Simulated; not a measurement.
Runs of the program on Zn. Symmetry: P6_3/mmc, No. 194, hexagonal system. Conventional cell: a = 2.670 Å, b = 2.670 Å, c = 4.966 Å, α = 90.00°, β = 90.00°, γ = 120.00°. Zn (site symmetry -6m2) has 12 Zn at 2.67 to 2.92 Å as nearest neighbours.

```tsv
task	level	potentials or basis	spin	k mesh	cutoff (eV)	smearing	basis error allowed	mesh quality	gap on the mesh (eV)	pressure (GPa)
single point	PBE	all-electron LAPW, scalar-relativistic	off	11 × 11 × 6	264	gaussian 0.05 eV	0.001 eV/atom	not flagged	none	-0.7
band structure	PBEsol	all-electron PAW datasets made for the crystal	off	11 × 11 × 6	260	fermi-dirac 0.05 eV	-	not flagged	-	-5.6
band structure	PBEsol	all-electron LAPW, inner shells corrected to Dirac's equation	off	11 × 11 × 6	264	fermi-dirac 0.05 eV	0.001 eV/atom	not flagged	-	-5.6
single point	LDA	all-electron LAPW, scalar-relativistic	off	11 × 11 × 6	264	gaussian 0.02 eV	0.001 eV/atom	not flagged	none	-9.1
band structure	PBEsol	all-electron LAPW, scalar-relativistic	off	11 × 11 × 6	264	fermi-dirac 0.05 eV	0.001 eV/atom	not flagged	-	-5.6
band structure	LDA	all-electron LAPW, scalar-relativistic	off	11 × 11 × 6	264	fermi-dirac 0.05 eV	0.001 eV/atom	not flagged	-	-9.1
single point	RPBE	all-electron LAPW, scalar-relativistic	off	11 × 11 × 6	264	gaussian 0.05 eV	0.001 eV/atom	not flagged	none	(a)
phonons	PBEsol-PBE	all-electron LAPW, scalar-relativistic	collinear, ferromagnetic start	11 × 11 × 6	306	fermi-dirac 0.05 eV	0.0005 eV/atom	not flagged	none	-
band structure	r2SCAN	all-electron LAPW, scalar-relativistic	off	11 × 11 × 6	264	fermi-dirac 0.05 eV	0.001 eV/atom	not flagged	-	-4.7
single point	PBE	all-electron LAPW, scalar-relativistic	off	4 × 4 × 2	232	fermi-dirac 0.04 eV	0.003 eV/atom	coarse	none	-2.6
single point	PBE	all-electron LAPW, scalar-relativistic	off	11 × 11 × 6	264	methfessel-paxton 0.2 eV	0.001 eV/atom	not flagged	none	-0.7
band structure	PBEsol	all-electron LAPW, non-relativistic	off	11 × 11 × 6	264	fermi-dirac 0.05 eV	0.001 eV/atom	not flagged	-	-3.6
```

Alike in all rows: cell as given.

Q: Estimate the missing entries.

A: (a) 2.4.

Caveats: some runs use coarse meshes; the program listed the state as in doubt (some runs).

A k mesh can miss the band edges.

A gap of «none» marks a metal or a gap under the smearing width.

Not every run made on this cell is shown here.

Wall times: PBE single point (3 runs, 2 atoms), 1.6 to 12 s each; LDA single point (2 atoms), 12 s; PBEsol band structure (4 runs, 2 atoms), 11 to 18 s each; RPBE single point (2 atoms), 12 s; LDA band structure (2 atoms), 18 s; r2SCAN band structure (2 atoms), 21 s; PBEsol-PBE phonon run, 77 s. They ran on one thread of various AMD EPYC, Arm Neoverse and Intel Xeon processors. Launch command of the longest: `dft run input.yaml --threads 1 --pin off --max-ram 2560MiB --backend cpu --events-out ev --progress --plain --runs-dir out`. This isn't a like-for-like benchmark. The hosts were shared, so the times are rough. The program was a development build.
